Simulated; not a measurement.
# As under changes of volume

One of the cells (22.434 Å³/atom); the others are scaled copies at fixed shape and fractional positions:

```
As
1.0
     1.82500   -5.50000    0.00000
     1.82500    5.50000    0.00000
     0.00000    0.00000    4.47000
As
4
Direct
  0.39000 0.61000 0.56000
  0.89000 0.11000 0.94000
  0.61000 0.39000 0.44000
  0.11000 0.89000 0.06000
```

This isn't the form of As at room conditions, which is rhombohedral.

```yaml
Program: an electronic-structure code
Functional: r2SCAN
Potentials_or_basis: all-electron LAPW, scalar-relativistic
Cutoff: 275 eV (chosen from the basis error)
Basis_error_allowed: 0.002 eV/atom
k_mesh: 8 × 8 × 6
Occupations: fermi-dirac, width 0.05 eV
Spin: no spin polarisation
```

| volume (Å³/atom) | energy over the lowest point (meV/atom) | pressure (GPa) | gap on the mesh (eV) | largest force (eV/Å) |
| --- | --- | --- | --- | --- |
| 21.088 | 34.96 | 6.7 | 0.13 | 0.250 |
| 21.536 | 18.86 | 4.8 | 0.18 | 0.181 |
| 21.985 | 7.99 | 3.0 | 0.20 | 0.253 |
| 22.434 | ? | ? | ? | ? |
| 22.882 | 0.00 | 0.0 | 0.17 | 0.510 |
| 23.331 | 1.97 | -1.3 | 0.16 | 0.638 |
| 23.780 | 7.38 | -2.5 | 0.12 | 0.759 |

Task: What does the run at 22.434 Å³/atom give?

Result: Energy over the lowest point 1.85 meV/atom; pressure 1.4 GPa; gap on the mesh 0.19 eV; largest force 0.379 eV/Å.

Worked out: A Birch-Murnaghan fit of order 3 (a polynomial in V^(-2/3)) to the other rows has its minimum at 22.87 Å³/atom with B0 = V·E''(V) = 70 GPa and B' = 4.4 at fixed shape and positions, which overstates the stiffness. It gives 1.87 meV/atom at 22.434 Å³/atom, against the run's 1.85, and -dE/dV = 1.4 GPa, against 1.4. A parabola through the other rows of the gap, of slope -0.233 eV per unit of ln V there, gives 0.20 eV, against the run's 0.19.

Energies are extrapolated to zero smearing.

A mesh can miss the band edges. Spin-orbit coupling on As is left out.

Cost: 7 timed runs behind this (r2SCAN single point; inputs of 4 atoms) took 52 to 59 s of wall time each (median 52 s), on 2 threads of Arm Neoverse V1. Launch command: `dft run input.yaml --threads 2 --pin off --max-ram 8192MiB --backend cpu --events-out ev --progress --plain --runs-dir out`. The hosts were shared, so the times are rough. The program was a development build.
